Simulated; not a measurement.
LaCuSi: reading a single point

```
La Cu Si
1.0
     4.25864    0.00000    0.00000
    -2.12932    3.68809    0.00000
     0.00000    0.00000    8.14184
La Cu Si
2 2 2
Direct
  0.00000 0.00000 0.00000
  0.00000 0.00000 0.50000
  0.33330 0.66670 0.25000
  0.66660 0.33330 0.75000
  0.33330 0.66670 0.75000
  0.66660 0.33330 0.25000
```

Method: r2SCAN, no spin polarisation; PAW, plane waves to 500 eV, 7×7×3 Γ-centred mesh, fermi-dirac occupations (width 0.014 eV), atoms fixed.

**Formation energy.** -0.67 eV an atom against the elements' usual phases (free molecules for gases, crystals otherwise, with no correction for O₂ or N₂), so it is bound against them; other compounds may still compete. Relaxing would lower it.
**At the Fermi level.** It is a metal, with about 1.2 states/eV a cell as the mean within 0.25 eV of the Fermi level, mostly La d (60 %) and Si p (17 %).
**Stress.** The pressure is 0.5 GPa (compression positive), so with the atoms held at these fractions the cell would first expand. The principal stresses -0.1, -0.1, 1.7 GPa differ, so its shape would change too.
**Forces.** The forces vanish by the symmetry of the sites.
**Charges.** Bader charges in e: La +1.55, Si -1.09, Cu -0.46. In the mean La gives up most and Si takes most.

Origin: a database entry at a rescaled volume. Caveats: f levels without a U or exact exchange are poorly placed.

The run behind this (6 atoms in its input) took 62 s of wall time on one thread (processor not recorded). The program was a development build.
